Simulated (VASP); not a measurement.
Runs of VASP 6.6.1 on H4C. Symmetry: Cm, No. 8, monoclinic system. The conventional cell has a = 4.958 Å, b = 7.011 Å, c = 4.294 Å, α = 90.00°, β = 125.26°, γ = 90.00°. H (site symmetry 1) is surrounded by 1 C at 1.10 Å. H (site symmetry m) is surrounded by 1 C at 0.99 Å. H (site symmetry m) is surrounded by 1 C at 1.19 Å. C (site symmetry m) has 3 H at 0.99 to 1.10 Å as nearest neighbours. The cell comes from a database or a generator and needn't be the stable form of this composition.

| cell | gap on the mesh (eV) | pressure (GPa) | largest force (eV/Å) |
| --- | --- | --- | --- |
| all C atoms moved +0.125 Å, as atom 5 along Cartesian [1 -1 0] | (c) | 1.2 | 6.76 |
| all C atoms moved -0.200 Å, as atom 5 along Cartesian [1 -1 0] | 6.29 | 2.4 | (d) |
| all C atoms moved +0.150 Å, as atom 5 along Cartesian [1 -1 0] | 6.64 | (b) | 8.29 |
| all C atoms moved -0.100 Å, as atom 5 along Cartesian [1 -1 0] | 6.99 | (a) | 5.30 |

Alike in all rows: task single point; level PBE+D3(BJ); potentials or basis VASP PAW PBE potentials, release 64 (H, C); no spin polarisation; k mesh 6 × 6 × 6; cutoff (eV) 520; smearing gaussian 0.05 eV.

Question: Fill in the values left out.

Answer: (a) 0.9; (b) 1.5; (c) 6.82; (d) 11.66.

Caveats: forces of over 1 eV/Å show positions far from the minimum, so gaps and moduli don't describe the material at rest.

A k mesh can miss the band edges.

Time and hardware: 4 timed runs behind this (PBE+D3(BJ) single point; inputs of 5 atoms) needed 17 to 25 s of wall time each, on one MPI rank of AMD EPYC 9R45 (Zen 5). Launch command: `mpirun -np 1 vasp_std > vasp.out`. The hosts were shared with other jobs, which can slow a run.
